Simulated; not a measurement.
The system is YCoC.

```
Y Co C
1.0
     3.62714    0.00000    0.00000
     0.00000    3.62714    0.00000
     0.00000    0.00000    6.91468
Y Co C
2 2 2
Direct
  0.00000 0.00000 0.25000
  0.00000 0.00000 0.75000
  0.50000 0.50000 0.50000
  0.50000 0.50000 0.00000
  0.00000 0.50000 0.00000
  0.50000 0.00000 0.50000
```

The cell comes from a database or a generator and needn't be the stable form of this composition.

* Program: an electronic-structure code
* Task: single point
* Functional: PBE
* Potentials or basis: built-in PAW
* Cutoff: 420 eV (not typed: the program's choice for these potentials)
* k mesh: 7 × 7 × 4
* Occupations: fermi-dirac, width 0.05 eV
* Spin: collinear spin, ferromagnetic start
* Starting moments: [0.0, 0.0, 2.0, 2.0, 0.0, 0.0] μB

On this cell: pressure -0.5 GPa; largest force under 0.003 eV/Å; net moment 0.75 μB per cell; site moments Y -0.01; Co +0.38; C -0.01 μB; band gap on the k mesh none (metal or under the smearing width).

The same run follows on a disturbed copy (atoms moved at random, drawn with an rms of 0.05 Å):

```xyz
6
Lattice="3.6271 0.0000 0.0000 0.0000 3.6271 0.0000 0.0000 0.0000 6.9147" Properties=species:S:1:pos:R:3 pbc="T T T"
Y     0.0009    0.0558    1.7121
Y     0.0235   -0.0048    5.1796
Co    1.7777    1.8235    3.5266
Co    1.7965    1.7504   -0.0602
C    -0.0582    1.7958   -0.0229
C     1.8565    0.0232    3.4996
```

What does the disturbed cell give?

The energy (extrapolated to zero smearing) moves by +16.7 meV/atom; pressure -0.3 GPa; largest force 1.030 eV/Å; net moment 0.65 μB per cell; site moments Y -0.01; Co +0.34, +0.32; C -0.01 μB; band gap on the k mesh none (metal or under the smearing width).

Forces on the atoms (eV/Å):
```
Y    0.061 -0.384  0.243
Y   -0.064 -0.105  0.077
Co   0.645  0.298 -0.219
Co  -0.848  0.540  0.222
C    0.897 -0.041  0.010
C   -0.690 -0.308 -0.333
```

Stress tensor (GPa, compression positive):
```
-0.55  0.00 -0.12
 0.00 -0.73 -0.48
-0.12 -0.48  0.50
```

Cost: of two timed runs behind this (PBE single point; inputs of 6 atoms), the shorter took 16 s of wall time and the longer 1.7 min, on 2 threads of Intel Xeon at 2.7 GHz. Launch command: `dft run input.yaml --threads 2 --pin off --max-ram 5120MiB --backend cpu --events-out ev --progress --plain --runs-dir out`. The hosts were shared with other jobs. The program was a development build.
